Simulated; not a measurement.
# BaSnO3: energies, forces and stress near the listed structure

A set of self-consistent runs on BaSnO3 under distortions that keep the symmetry, other functionals, to map its energy surface near the listed cell.

Program: an electronic-structure code. Level of theory: DFT r2SCAN, scalar-relativistic, plane waves, PAW. These are calculated values, not measurements.

## 1. Starting point

Symmetry: Pm-3m, No. 221, cubic system. The conventional cell has a = 4.109 Å, b = 4.109 Å, c = 4.109 Å, α = 90.00°, β = 90.00°, γ = 90.00°. Around Ba (site symmetry m-3m) lie 12 O at 2.91 Å. Sn (site symmetry m-3m) is surrounded by 6 O at 2.05 Å. O (site symmetry 4/mmm) has 2 Sn at 2.05 Å and 4 Ba at 2.91 Å as nearest neighbours.

Coordinates:

```xyz
5
Lattice="4.1085 0.0000 0.0000 0.0000 4.1085 0.0000 0.0000 0.0000 4.1085" Properties=species:S:1:pos:R:3 pbc="T T T"
Ba    2.0543    2.0543    2.0543
Sn    0.0000    0.0000    0.0000
O     2.0543    0.0000    0.0000
O     0.0000    2.0543    0.0000
O     0.0000    0.0000    2.0543
```

The structure comes from the Crystallography Open Database.

## 2. Strain and moves within the space group

Against the listed cell: strain xx, yy, zz, yz, xz, xy = +2.1, +2.1, +2.1, +0.0, +0.0, +0.0 %.

input.yaml reads:

```yaml
crystal:
  lattice:
    - [4.19535369, 0.0, 0.0]
    - [0.0, 4.19535369, 0.0]
    - [0.0, 0.0, 4.19535369]
  atoms:
    - { symbol: Ba, position: [0.5, 0.5, 0.5] }
    - { symbol: Sn, position: [0.0, 0.0, 0.0] }
    - { symbol: O, position: [0.5, 0.0, 0.0] }
    - { symbol: O, position: [0.0, 0.5, 0.0] }
    - { symbol: O, position: [0.0, 0.0, 0.5] }
basis:
  ecutwfc: 500
kpoints:
  mp_grid: { grid: [8, 8, 8] }
hamiltonian:
  xc: r2scan
scf:
  occupations: { method: gaussian, width: 0.02 }
output:
  forces: true
  stress: true
  eigenvalues: true
  populations: true
```

Started as:

```sh
$ dft run input.yaml --threads 2 --pin off --max-ram 6144MiB --backend cpu --events-out ev --progress --plain --runs-dir out
```

The program printed, cut to the lines that bear on the results:

```text
Warning: RAYON_NUM_THREADS=2 ignored (pool sized by the plan → 2); use --threads N
[...]
Pseudopotentials: kind: paw
Pseudopotential: Ba, paw, valence charge 10, recommended cutoff 500 eV (meta_gga), Ba.paw
Pseudopotential: Sn, paw, valence charge 14, recommended cutoff 500 eV (meta_gga), Sn.paw
Pseudopotential: O, paw, valence charge 6, recommended cutoff 500 eV (meta_gga), O.paw
Functional definition: r2SCAN
[...]
Crystal: 5 atoms, lattice volume = 73.842 Å³
Basis set: ecut = 500 eV, 1863 PW (Γ), exchange–correlation on 128×128×128 points (64 copies of the dense FFT grid, shifted against one another)
Bands: 26, of which v1, the nominal top of the filled ones, is band 21 counted from 1 (20 counted from 0)
Symmetry: 48 space group operations
Space group: Pm-3m (ITA 221), of the structure as read, at distance tolerance 4.2e-5 Å
k-points: 35 of 512
[...]
SCF iter   1: F=—  HF=-13713.176986 eV  |F-HF|=—  |Δ(HF+E_count)|=         —  Δρ=1.01e-2  dr2=7.54e-2  dr2_τ=1.71e-1  ethr=1.77e-3  ⟨swp⟩=9.3  Hψ=5243  notcnv=0
[...]
SCF iter   7: F=-13713.292303 eV  HF=-13713.292303 eV  |F-HF|=8.05e-9  |Δ(HF+E_count)|=   1.28e-8  Δρ=3.64e-6  dr2=1.29e-8  dr2_τ=8.41e-10  ethr=2.38e-10  ⟨swp⟩=11.3  Hψ=5128  notcnv=0
[...]
SCF converged after 7 iterations
Free energy (F): -13713.292303 eV
[...]
E sigma→0 (E₀):  -13713.292303 eV
Fermi energy:    9.615729 eV
[...]
--- Forces (eV/Å), atoms counted from 1 ---
  atom   1  Ba     0.00000000    -0.00000000     0.00000000
  atom   2  Sn    -0.00000000    -0.00000000     0.00000000
  atom   3  O     -0.00000000    -0.00000000     0.00000000
  atom   4  O      0.00000000     0.00000000     0.00000000
  atom   5  O      0.00000000    -0.00000000     0.00000000
[...]
--- Stress (GPa, compression-positive) ---
       -6.539613       0.000000       0.000000
        0.000000      -6.539613       0.000000
        0.000000       0.000000      -6.539613
  P = ⅓ Tr σ = -6.5396 GPa (-65.396 kbar)
--- Band table (eV; the first three rows and the last of 35) ---
  k-point 0: bands = ["-16.5501", "-12.1637", "-12.1637", "-11.4208", "-11.4208", "-11.4208", "-9.2263", "-6.6499", "-6.6499", "-1.3391", "-1.3391", "-1.3391", "4.7466", "4.7466", "4.7466", "8.1278", "8.1278", "8.1278", "8.6357", "8.6357", "8.6357", "10.1068", "14.6012", "14.6012", [...]
--- Löwdin populations: 5 sites ---
  site symbol       q [e]
     0     Ba      8.1536
     1     Sn     12.3718
     2      O      7.0186
     3      O      7.0186
     4      O      7.0186
  spilling = 0.009973 (of n_electrons = 42.000000)
```

Run time: 6.2 s. Hardware: 2 threads of Arm Neoverse V1, shared host; peak memory 0.54 GiB.

Site by site:

```
atom  Löwdin electrons
 Ba1              8.15
 Sn2             12.37
  O3              7.02
  O4              7.02
  O5              7.02
```

The Löwdin counts miss 0.42 of the 42 electrons, which the atomic orbitals do not span, so they are no charges.

## 3. A distortion that keeps the symmetry

Against the listed cell: strain xx, yy, zz, yz, xz, xy = +4.4, +4.4, +4.4, +0.0, +0.0, +0.0 %.

input.yaml, as its differences from that of step 2:

```diff
@@ -2,5 +2,5 @@
   lattice:
-    - [4.19535369, 0.0, 0.0]
-    - [0.0, 4.19535369, 0.0]
-    - [0.0, 0.0, 4.19535369]
+    - [4.289725935, 0.0, 0.0]
+    - [0.0, 4.289725935, 0.0]
+    - [0.0, 0.0, 4.289725935]
   atoms:
@@ -23,2 +23 @@
   eigenvalues: true
-  populations: true
```

Started as:

```sh
$ dft run input.yaml --threads 2 --pin off --max-ram 6144MiB --backend cpu --events-out ev --progress --plain --runs-dir out
```

The program printed, cut to the lines that bear on the results:

```text
Warning: RAYON_NUM_THREADS=2 ignored (pool sized by the plan → 2); use --threads N
[...]
[... 5 set-up lines as earlier in the session ...]
[...]
Crystal: 5 atoms, lattice volume = 78.938 Å³
Basis set: ecut = 500 eV, 2007 PW (Γ), exchange–correlation on 128×128×128 points (64 copies of the dense FFT grid, shifted against one another)
Bands: 26, of which v1, the nominal top of the filled ones, is band 21 counted from 1 (20 counted from 0)
[... 1 set-up line as earlier in the session ...]
Space group: Pm-3m (ITA 221), of the structure as read, at distance tolerance 4.3e-5 Å
k-points: 35 of 512
[...]
SCF iter   1: F=—  HF=-13712.868782 eV  |F-HF|=—  |Δ(HF+E_count)|=         —  Δρ=1.03e-2  dr2=8.65e-2  dr2_τ=1.47e-1  ethr=1.77e-3  ⟨swp⟩=9.0  Hψ=5157  notcnv=0
[...]
SCF iter   7: F=-13712.964280 eV  HF=-13712.964280 eV  |F-HF|=8.88e-9  |Δ(HF+E_count)|=   1.03e-8  Δρ=3.97e-6  dr2=1.69e-8  dr2_τ=1.05e-9  ethr=2.38e-10  ⟨swp⟩=6.8  Hψ=4266  notcnv=0
[...]
SCF converged after 7 iterations
Free energy (F): -13712.964280 eV
[...]
E sigma→0 (E₀):  -13712.964280 eV
Fermi energy:    8.365396 eV
[...]
--- Forces (eV/Å), atoms counted from 1 ---
  atom   1  Ba     0.00000000    -0.00000000     0.00000000
  atom   2  Sn    -0.00000000     0.00000000    -0.00000000
  atom   3  O      0.00000000    -0.00000000     0.00000000
  atom   4  O      0.00000000     0.00000000     0.00000000
  atom   5  O      0.00000000     0.00000000     0.00000000
[...]
--- Stress (GPa, compression-positive) ---
      -13.572204      -0.000000       0.000000
        0.000000     -13.572204       0.000000
        0.000000       0.000000     -13.572204
  P = ⅓ Tr σ = -13.5722 GPa (-135.722 kbar)
--- Band table (eV; the first three rows and the last of 35) ---
[... band rows left out ...]
[...]
```

It took 5.7 s on 2 threads of Arm Neoverse V1, shared host; peak memory 0.54 GiB.

## 4. Again, with lower_state_search standard

input.yaml, as its differences from that of step 3:

```diff
@@ -19,5 +19,6 @@
   occupations: { method: gaussian, width: 0.02 }
+  lower_state_search: standard
 output:
   forces: true
+  eigenvalues: true
   stress: true
-  eigenvalues: true
```

Started as:

```sh
$ dft run input.yaml --threads 2 --pin off --max-ram 6144MiB --backend cpu --events-out ev --progress --plain --runs-dir out
```

The program printed, cut to the lines that bear on the results:

```text
Warning: RAYON_NUM_THREADS=2 ignored (pool sized by the plan → 2); use --threads N
[...]
[... 5 set-up lines as earlier in the session ...]
[...]
Crystal: 5 atoms, lattice volume = 78.938 Å³
Basis set: ecut = 500 eV, 2007 PW (Γ), exchange–correlation on 128×128×128 points (64 copies of the dense FFT grid, shifted against one another)
Bands: 26, of which v1, the nominal top of the filled ones, is band 21 counted from 1 (20 counted from 0)
[... 2 set-up lines as earlier in the session ...]
k-points: 35 of 512
[...]
SCF iter   1: F=-13712.930320 eV  HF=-13712.868782 eV  |F-HF|=6.15e-2  |Δ(HF+E_count)|=         —  Δρ=1.03e-2  dr2=8.65e-2  dr2_τ=1.47e-1  ethr=1.77e-3  ⟨swp⟩=9.0  Hψ=5297  notcnv=0
[...]
SCF iter   7: F=-13712.964280 eV  HF=-13712.964280 eV  |F-HF|=8.88e-9  |Δ(HF+E_count)|=   1.03e-8  Δρ=3.97e-6  dr2=1.69e-8  dr2_τ=1.05e-9  ethr=2.38e-10  ⟨swp⟩=6.8  Hψ=4266  notcnv=0
[...]
SCF converged after 7 iterations
Free energy (F): -13712.964280 eV
[...]
E sigma→0 (E₀):  -13712.964280 eV
Fermi energy:    8.365396 eV
[...]
--- Forces (eV/Å), atoms counted from 1 ---
  atom   1  Ba     0.00000000    -0.00000000     0.00000000
  atom   2  Sn    -0.00000000     0.00000000    -0.00000000
  atom   3  O      0.00000000    -0.00000000     0.00000000
  atom   4  O      0.00000000     0.00000000     0.00000000
  atom   5  O      0.00000000     0.00000000     0.00000000
[...]
--- Stress (GPa, compression-positive) ---
      -13.572204      -0.000000       0.000000
        0.000000     -13.572204       0.000000
        0.000000       0.000000     -13.572204
  P = ⅓ Tr σ = -13.5722 GPa (-135.722 kbar)
--- Band table (eV; the first three rows and the last of 35) ---
[... band rows left out ...]
[...]
```

Run time: 5.9 s. Hardware: 2 threads of Arm Neoverse V1, shared host; peak memory 0.54 GiB.

| run | ending | energy change | pressure (GPa) | gap (eV) | force (eV/Å) | cycles | time |
| --- | --- | --- | --- | --- | --- | --- | --- |
| step 3 | converged | 0 | -13.6 | 0.21 | 0.00 | 7 | 5.7 s |
| variant | converged | 0.0 meV/atom | -13.6 | 0.21 | 0.00 | 7 | 5.9 s |

The changed input (search for lower states) leaves the energy the same to the digits printed.

## 5. Another functional, on a distorted cell: LDA

What differs from the listed cell: strain xx, yy, zz, yz, xz, xy = +3.3, +3.3, +3.3, +0.0, +0.0, +0.0 %.

input.yaml, as its differences from that of step 3:

```diff
@@ -2,5 +2,5 @@
   lattice:
-    - [4.289725935, 0.0, 0.0]
-    - [0.0, 4.289725935, 0.0]
-    - [0.0, 0.0, 4.289725935]
+    - [4.244368095, 0.0, 0.0]
+    - [0.0, 4.244368095, 0.0]
+    - [0.0, 0.0, 4.244368095]
   atoms:
@@ -12,3 +12,3 @@
 basis:
-  ecutwfc: 500
+  ecutwfc: 420
 kpoints:
@@ -16,3 +16,3 @@
 hamiltonian:
-  xc: r2scan
+  xc: lda
 scf:
@@ -23 +23,5 @@
   eigenvalues: true
+  write_density: true
+  write_potential: true
+  elf: true
+  volumetric_format: npy
```

Started as:

```sh
$ dft run input.yaml --threads 2 --pin off --max-ram 6144MiB --backend cpu --events-out ev --progress --plain --runs-dir out
```

The program printed, cut to the lines that bear on the results:

```text
Warning: RAYON_NUM_THREADS=2 ignored (pool sized by the plan → 2); use --threads N
[...]
[... 1 set-up line as earlier in the session ...]
Pseudopotential: Ba, paw, valence charge 10, recommended cutoff 420 eV (normal), Ba.paw
Pseudopotential: Sn, paw, valence charge 14, recommended cutoff 420 eV (normal), Sn.paw
Pseudopotential: O, paw, valence charge 6, recommended cutoff 420 eV (normal), O.paw
Functional definition: SPW92
[...]
Crystal: 5 atoms, lattice volume = 76.461 Å³
Basis set: ecut = 420 eV, 1503 PW (Γ)
Bands: 26, of which v1, the nominal top of the filled ones, is band 21 counted from 1 (20 counted from 0)
[... 2 set-up lines as earlier in the session ...]
k-points: 35 of 512
[...]
SCF iter   1: F=—  HF=-13328.616558 eV  |F-HF|=—  |Δ(HF+E_count)|=         —  Δρ=1.72e-2  dr2=2.07e-1  ethr=1.77e-3  ⟨swp⟩=9.5  Hψ=5378  notcnv=0
[...]
SCF iter   7: F=-13328.558715 eV  HF=-13328.558715 eV  |F-HF|=2.15e-9  |Δ(HF+E_count)|=   3.16e-8  Δρ=2.24e-6  dr2=5.64e-9  ethr=2.38e-10  ⟨swp⟩=15.2  Hψ=7386  notcnv=0
[...]
SCF converged after 7 iterations
Free energy (F): -13328.558715 eV
[...]
E sigma→0 (E₀):  -13328.558668 eV
Entropy (-TS):   -0.000095 eV (-0.019 meV/atom)
Fermi energy:    8.641188 eV
[...]
--- Forces (eV/Å), atoms counted from 1 ---
  atom   1  Ba     0.00000000     0.00000000    -0.00000000
  atom   2  Sn    -0.00000000     0.00000000     0.00000000
  atom   3  O     -0.00000000    -0.00000000     0.00000000
  atom   4  O      0.00000000     0.00000000     0.00000000
  atom   5  O      0.00000000    -0.00000000     0.00000000
[...]
--- Stress (GPa, compression-positive) ---
      -14.360157       0.000000      -0.000000
        0.000000     -14.360157      -0.000000
        0.000000      -0.000000     -14.360157
  P = ⅓ Tr σ = -14.3602 GPa (-143.602 kbar)
--- Band table (eV; the first three rows and the last of 35) ---
[... band rows left out ...]
[...]
```

It took 3.1 s on 2 threads of Arm Neoverse V1, shared host; peak memory 0.38 GiB.

Density in the ac plane at y = 0.000 (fractional), which holds Sn and O.

Ten even steps from '0' (0.03 e/Å³) to '9' (16.95 e/Å³):
```
764210000123332100001246
432100000012221000000123
111000000000100000000011
000000000000000000000000
000000000000000000000000
000000000000000000000000
100000000000000000000000
211000000000000000000011
332100000000000000000123
443100000000000000000134
332100000000000000000123
211000000000000000000011
100000000000000000000000
000000000000000000000000
000000000000000000000000
000000000000000000000000
111000000000100000000011
432100000012221000000123
764210000123332100001246
985210000123432100001258
```
Columns run along a and rows up along c, over one cell in 24 and 20 even steps from the bottom left corner. Atoms in the plane (fractional): Sn at (0.00, 0.00), O at (0.50, 0.00), O at (0.00, 0.50).

ELF in the same plane.

Ten even steps from ' ' (0.00) to '@' (0.84):
```
      ..::::--++%%@@%%**++**%%@@%%++--::::..    
    ....::::::++##@@@@@@@@@@@@@@##++::::::....  
....::::::::::==**%%@@@@@@@@@@%%**==::::::::::..
::::::::......::==**%%%%@@%%%%**==::......::::::
------::::......::--++******++--::......::::----
****++++==::..    ..::------::..    ..::==++++**
%%%%%%%%**==::..      ......      ..::==**%%%%%%
%%%%@@@@%%##==::                  ::==##%%@@@@%%
==**%%@@@@%%**--..              ..--**%%@@@@%%**
::==%%@@@@%%**==..              ..==**%%@@@@%%==
==**%%@@@@%%**--..              ..--**%%@@@@%%**
%%%%@@@@%%##==::                  ::==##%%@@@@%%
%%%%%%%%**==::..      ......      ..::==**%%%%%%
****++++==::..    ..::------::..    ..::==++++**
------::::......::--++******++--::......::::----
::::::::......::==**%%%%@@%%%%**==::......::::::
....::::::::::==**%%@@@@@@@@@@%%**==::::::::::..
    ....::::::++##@@@@@@@@@@@@@@##++::::::....  
      ..::::--++%%@@%%**++**%%@@%%++--::::..    
        ..::--++%%%%##==::==##%%%%++--::..      
```
Columns run along a and rows up along c, over one cell in 24 and 20 even steps from the bottom left corner. Atoms in the plane (fractional): Sn at (0.00, 0.00), O at (0.50, 0.00), O at (0.00, 0.50).

Both are smooth fields of the valence electrons: close to the nuclei they are not physical.

Maxima of ELF outside the ion cores: 0.85 beside O, off the lines to its neighbours, 0.6 Å from O.

## 6. A run with other settings

input.yaml, as its differences from that of step 5:

```diff
@@ -19,9 +19,7 @@
   occupations: { method: gaussian, width: 0.02 }
+  max_iter: 75
 output:
   forces: true
+  eigenvalues: true
   stress: true
-  eigenvalues: true
-  write_density: true
-  write_potential: true
-  elf: true
-  volumetric_format: npy
+total_charge: 4
```

Started as:

```sh
$ dft run input.yaml --threads 2 --pin off --max-ram 6144MiB --backend cpu --events-out ev --progress --plain --runs-dir out
```

The program printed, cut to the lines that bear on the results:

```text
Warning: RAYON_NUM_THREADS=2 ignored (pool sized by the plan → 2); use --threads N
[...]
[... 5 set-up lines as earlier in the session ...]
[...]
Crystal: 5 atoms, lattice volume = 76.461 Å³
Basis set: ecut = 420 eV, 1503 PW (Γ)
Bands: 24, of which v1, the nominal top of the filled ones, is band 19 counted from 1 (18 counted from 0)
[... 2 set-up lines as earlier in the session ...]
k-points: 35 of 512
[...]
SCF iter   1: F=—  HF=-13364.972772 eV  |F-HF|=—  |Δ(HF+E_count)|=         —  Δρ=1.40e-1  dr2=1.53e1  ethr=1.77e-3  ⟨swp⟩=6.8  Hψ=4433  notcnv=0
[...]
SCF iter   9: F=-13356.132092 eV  HF=-13356.132092 eV  |F-HF|=9.83e-9  |Δ(HF+E_count)|=   1.50e-7  Δρ=1.11e-5  dr2=5.82e-8  ethr=2.63e-10  ⟨swp⟩=9.1  Hψ=4698  notcnv=0
[...]
SCF converged after 9 iterations
Free energy (F): -13356.132092 eV
[...]
E sigma→0 (E₀):  -13356.131303 eV
Entropy (-TS):   -0.001578 eV (-0.316 meV/atom)
Fermi energy:    5.275841 eV
[...]
--- Forces (eV/Å), atoms counted from 1 ---
  atom   1  Ba     0.00000000     0.00000000    -0.00000000
  atom   2  Sn    -0.00000000     0.00000000     0.00000000
  atom   3  O     -0.00000000    -0.00000000     0.00000000
  atom   4  O      0.00000000     0.00000000     0.00000000
  atom   5  O      0.00000000    -0.00000000     0.00000000
[...]
--- Stress (GPa, compression-positive) ---
       33.604873      -0.000000       0.000000
        0.000000      33.604873       0.000000
       -0.000000       0.000000      33.604873
  P = ⅓ Tr σ = 33.6049 GPa (336.049 kbar)
--- Band table (eV; the first three rows and the last of 35) ---
[... band rows left out ...]
[...]
```

Wall time 2.9 s (2 threads of Arm Neoverse V1, shared host); peak memory 0.37 GiB.

## 7. A look at that input

The program finished normally. It gives a pressure of 34 GPa, far from the sound run.

In the input, total_charge is 4. With this charge the calculation describes a differently charged system.

The way back: delete total_charge (the default then holds).

| run | ending | energy change | pressure (GPa) | gap (eV) | force (eV/Å) | cycles | time |
| --- | --- | --- | --- | --- | --- | --- | --- |
| step 5 | converged | - | -14.4 | 0.00 | 0.00 | 7 | 3.1 s |
| altered | converged | not comparable | 33.6 | 0.00 | 0.00 | 9 | 2.9 s |

Total energies don't compare across a change of charge; the pressure goes from -14.4 to 33.6 GPa. A charged periodic cell is neutralised by a uniform background, so its energy and pressure also depend on the cell's size.

## 8. Summary of results

| step | case | energy (meV/atom) | pressure (GPa) | largest force (eV/Å) | gap on the mesh (eV) |
| --- | --- | --- | --- | --- | --- |
|  | listed cell, run earlier | 0 | 2.7 | 0.00 | 1.78 |
| 2 | strain and moves within the space group | +12.3 | -6.5 | 0.00 | 0.98 |
| 3 | a distortion that keeps the symmetry | +77.9 | -13.6 | 0.00 | 0.21 |
| 5 | another functional, on a distorted cell: LDA | n/a | -14.4 | 0.00 | 0.00 |

Energies are counted from the listed cell, with the smearing taken to zero. Other atoms or functionals have another zero of energy (n/a). A gap of 0.00 means none on the mesh at this level.

**Reading.** At the listed geometry the pressure is 2.7 GPa and the largest force 0.00 eV/Å: not this functional's equilibrium. No comparable point lies below the listed cell. The costliest is step 3, at 78 meV/atom. Among the distorted cells of the listed formula and level the gap runs from 0.21 eV to 0.98 eV. 

The gaps are Kohn-Sham values of a semilocal functional, not quasiparticle or optical gaps.
